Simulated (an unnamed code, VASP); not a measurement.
# One calculation of RbCl, two programs

```
Rb Cl
1.0
     4.01317    0.00000    0.00000
     0.00000    4.01317    0.00000
     0.00000    0.00000    4.01317
Rb Cl
1 1
Direct
  0.00000 0.00000 0.00000
  0.50000 0.50000 0.50000
```

Change from the starting cell: volume scaled by 1.06.

Alike in both runs: task single point; functional PBE; k mesh 7 × 7 × 7; occupations fermi-dirac, width 0.05 eV; no spin polarisation.

|  | VASP | unnamed code |
| --- | --- | --- |
| version | VASP 6.6.1 | unnamed code |
| potentials or method | VASP PAW PBE potentials, release 64 (Rb_sv, Cl) | unnamed-code PAW |
| plane-wave cutoff (eV) | 520 | 420 |
| valence electrons in the cell | 16 | 16 |

|  | VASP | unnamed code | unnamed code less VASP |
| --- | --- | --- | --- |
| gap on the k mesh at the Fermi level (eV) | 4.74 | 4.74 | +0.001 |
| least direct gap on the mesh (eV) | 4.82 | 4.82 | 0.000 |
| pressure (GPa) | -0.1 | -0.1 | -0.01 |

With one functional, cell and mesh, what is left measures potentials, basis and numerics.

Caveats: an odd mesh through Γ misses points on the zone boundary, where band edges often lie (VASP); odd divisions of the mesh miss points on the zone boundary, where band edges often lie, so the gap on the mesh can be too wide (unnamed code).

Cost of the runs:

- unnamed code: 1.3 s of wall time on 1 thread of an Intel Xeon at 2.3 GHz, started by `dft run input.yaml --threads 1 --pin off --max-ram 3584MiB --backend cpu --events-out ev --progress --plain --runs-dir out`.

Each run was timed once on a host shared with other jobs, which can slow it. A time includes anything else that the run computed. The unnamed code was a development build. These times show the scale of the cost.
